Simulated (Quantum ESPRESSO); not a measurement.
# GaN (F-43m) in Quantum ESPRESSO: notebook, part 2 of 2

Quantum ESPRESSO 7.5. The steps go on from the part before.

### 4 Single point, vdW-DF, 10.99 Å³/atom

File pw.in:

```
&CONTROL
  calculation = 'scf'
  prefix = 'pwscf'
  outdir = './tmp'
  pseudo_dir = './pseudo'
  tprnfor = .true.
  tstress = .true.
  disk_io = 'nowf'
/
&SYSTEM
  ibrav = 0
  nat = 2
  ntyp = 2
  ecutwfc = 84
  nbnd = 15
  input_dft = 'vdw-df'
  occupations = 'smearing'
  smearing = 'fd'
  degauss = 0.00367493
/
&ELECTRONS
  conv_thr = 4d-10
  electron_maxstep = 120
  mixing_beta = 0.5
/
ATOMIC_SPECIES
Ga    69.7230 Ga.upf
N     14.0070 N.upf
CELL_PARAMETERS angstrom
   0.0000000000    2.2230441631    2.2230441631
   2.2230441631    0.0000000000    2.2230441631
   2.2230441631    2.2230441631    0.0000000000
ATOMIC_POSITIONS crystal
Ga     0.0000000000    0.0000000000    0.0000000000
N      0.2500000000    0.2500000000    0.2500000000
K_POINTS automatic
10 10 10 0 0 0
```

Launch:

```sh
$ OMP_NUM_THREADS=1 pw.x -in pw.in > pw.out
```

Hardware: 1 thread of AMD EPYC 7B13 (Zen 3), shared host.

Results (log left out):

| Quantity | Value |
| --- | --- |
| Free energy | -2373.0867 eV |
| Pressure | 18.7 GPa |
| Band gap on the k mesh | 2.16 eV, direct |

Caveat: the potentials were made for another functional, which shifts forces and pressure.

### 5 Single point, vdW-DF, 11.21 Å³/atom

pw.in: that of step 4 with these lines changed.

```diff
@@ -29,5 +29,5 @@
 CELL_PARAMETERS angstrom
-   0.0000000000    2.2230441631    2.2230441631
-   2.2230441631    0.0000000000    2.2230441631
-   2.2230441631    2.2230441631    0.0000000000
+   0.0000000000    2.2383759866    2.2383759866
+   2.2383759866    0.0000000000    2.2383759866
+   2.2383759866    2.2383759866    0.0000000000
 ATOMIC_POSITIONS crystal
```

Launch:

```sh
$ OMP_NUM_THREADS=1 pw.x -in pw.in > pw.out
```

The run converged. Its results:

| Item | Value |
| --- | --- |
| Free energy | -2373.1333 eV |
| Pressure | 14.0 GPa |
| Band gap on the k mesh | 2.02 eV, direct |

Caveat: the potentials were made for another functional, which shifts forces and pressure.

### 6 Single point, vdW-DF, 11.44 Å³/atom

pw.in: that of step 5 with these lines changed.

```diff
@@ -29,5 +29,5 @@
 CELL_PARAMETERS angstrom
-   0.0000000000    2.2383759866    2.2383759866
-   2.2383759866    0.0000000000    2.2383759866
-   2.2383759866    2.2383759866    0.0000000000
+   0.0000000000    2.2535006075    2.2535006075
+   2.2535006075    0.0000000000    2.2535006075
+   2.2535006075    2.2535006075    0.0000000000
 ATOMIC_POSITIONS crystal
```

Potentials or basis: PseudoDojo 0.4.1 SR PBE standard.

Launch:

```sh
$ OMP_NUM_THREADS=1 pw.x -in pw.in > pw.out
```

It converged, with:

- Free energy: -2373.1671 eV
- Pressure: 9.7 GPa
- Band gap on the k mesh: 1.88 eV, direct

Caveat: the potentials were made for another functional, which shifts forces and pressure.

### 7 Single point, vdW-DF, 11.67 Å³/atom

pw.in: that of step 6 with these lines changed.

```diff
@@ -29,5 +29,5 @@
 CELL_PARAMETERS angstrom
-   0.0000000000    2.2535006075    2.2535006075
-   2.2535006075    0.0000000000    2.2535006075
-   2.2535006075    2.2535006075    0.0000000000
+   0.0000000000    2.2684248875    2.2684248875
+   2.2684248875    0.0000000000    2.2684248875
+   2.2684248875    2.2684248875    0.0000000000
 ATOMIC_POSITIONS crystal
```

Launch:

```sh
$ OMP_NUM_THREADS=1 pw.x -in pw.in > pw.out
```

Hardware: 1 thread of AMD EPYC 7B13 (Zen 3), shared host.

The run converged. Its results:

```
Free energy            : -2373.1894 eV
Pressure               : 5.9 GPa
Band gap on the k mesh : 1.75 eV, direct
```

Caveat: the potentials were made for another functional, which shifts forces and pressure.

### 8 Single point, vdW-DF, 11.90 Å³/atom

pw.in: that of step 7 with these lines changed.

```diff
@@ -29,5 +29,5 @@
 CELL_PARAMETERS angstrom
-   0.0000000000    2.2684248875    2.2684248875
-   2.2684248875    0.0000000000    2.2684248875
-   2.2684248875    2.2684248875    0.0000000000
+   0.0000000000    2.2831553320    2.2831553320
+   2.2831553320    0.0000000000    2.2831553320
+   2.2831553320    2.2831553320    0.0000000000
 ATOMIC_POSITIONS crystal
```

Launch:

```sh
$ OMP_NUM_THREADS=1 pw.x -in pw.in > pw.out
```

Hardware: 1 thread of AMD EPYC 7B13 (Zen 3), shared host.

The run converged. Its results:

```yaml
Free_energy: -2373.2014 eV
Pressure: 2.5 GPa
Band_gap_on_the_k_mesh: 1.61 eV, direct
```

Caveat: the potentials were made for another functional, which shifts forces and pressure.

### 9 Single point, vdW-DF, 12.13 Å³/atom

pw.in: that of step 8 with these lines changed.

```diff
@@ -29,5 +29,5 @@
 CELL_PARAMETERS angstrom
-   0.0000000000    2.2831553320    2.2831553320
-   2.2831553320    0.0000000000    2.2831553320
-   2.2831553320    2.2831553320    0.0000000000
+   0.0000000000    2.2976981147    2.2976981147
+   2.2976981147    0.0000000000    2.2976981147
+   2.2976981147    2.2976981147    0.0000000000
 ATOMIC_POSITIONS crystal
```

Potentials or basis: PseudoDojo 0.4.1 SR PBE standard.

Launch:

```sh
$ OMP_NUM_THREADS=1 pw.x -in pw.in > pw.out
```

Results (log left out):

```
Free energy            : -2373.2041 eV
Pressure               : -0.6 GPa
Band gap on the k mesh : 1.48 eV, direct
```

Caveat: the potentials were made for another functional, which shifts forces and pressure.

### 10 Equation of state, vdW-DF

No new run: the results of the series are fitted here.

Results:

| Property | Result |
| --- | --- |
| Equilibrium volume | 12.08 Å³/atom (rough: see the caveat) |
| Bulk modulus | 159 GPa (rough) |

Energy against volume, from the lowest point:
| volume (Å³/atom) | energy (meV/atom) |
| --- | --- |
| 10.757 | 89.05 |
| 10.986 | 58.69 |
| 11.215 | 35.41 |
| 11.444 | 18.50 |
| 11.673 | 7.33 |
| 11.902 | 1.33 |
| 12.131 | 0.00 |

Caveat: the potentials were made for another functional, which shifts forces and pressure; the minimum lies near or beyond the end of the volumes run.

### 11 Comparison with measurements

Step 2. Against the measured gap of GaN, 3.299 eV (direct; 0 K; a printed reference work, textbook), the calculated 1.88 eV is off by -1.42 eV. Spin-orbit coupling on Ga is left out. The value is that of vdW-DF, without temperature or zero-point motion. The cell is a database's relaxed one, not the measured one, which moves gaps too.
